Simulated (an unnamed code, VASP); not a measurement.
## Two plane-wave programs on CaF2 (Fluorite)

```
Ca F
1.0
     0.00000    2.71038    2.71038
     2.71038    0.00000    2.71038
     2.71038    2.71038    0.00000
Ca F
1 2
Direct
  0.00000 0.00000 0.00000
  0.25000 0.25000 0.25000
  0.75000 0.75000 0.75000
```

Alike in both runs: functional PBEsol; k mesh 8 × 8 × 8; occupations gaussian, width 0.02 eV; no spin polarisation.

The unnamed code relaxed the structure, and its values are those at the end. VASP's run is a single point on that final structure, the one shown.

```csv
,VASP,unnamed code
version,VASP 6.6.1,unnamed code
potentials or method,"VASP PAW PBE potentials, release 64 (Ca_sv, F)","scalar-relativistic, plane waves, PAW"
plane-wave cutoff (eV),520,420
valence electrons in the cell,24,24
```

VASP gave:

```
gap on the k mesh at the Fermi level (eV) : 7.22
least direct gap on the mesh (eV)         : 7.49
pressure (GPa)                            : 0.3
```

Q: Estimate the unnamed code's values.

A: gap on the k mesh at the Fermi level (eV): 7.25; least direct gap on the mesh (eV): 7.51; pressure (GPa): 0.0.

Caveats: the PAW data sets were made with another functional, which shifts forces and pressure a little (VASP). PBEsol gaps usually lie below the measured ones, often by a third to a half. A k mesh can miss the band edges.

Run times:

|  | unnamed code | VASP |
| --- | --- | --- |
| wall time | 3.6 s | not given |
| run on | 2 threads | 1 core |
| processor | Arm Neoverse V2 | Intel Xeon 6975P-C (Granite Rapids) |
| launch command | `dft run input.yaml --threads 2 --pin off --max-ram 5120MiB --backend cpu --events-out ev --progress --plain --runs-dir out` | `mpirun -np 1 vasp_std > vasp.out` |

Each run was timed once on a host shared with other jobs, which can slow it. The unnamed code's time covers its whole relaxation, of 6 steps. The unnamed code was a development build. These times show the scale of the cost.
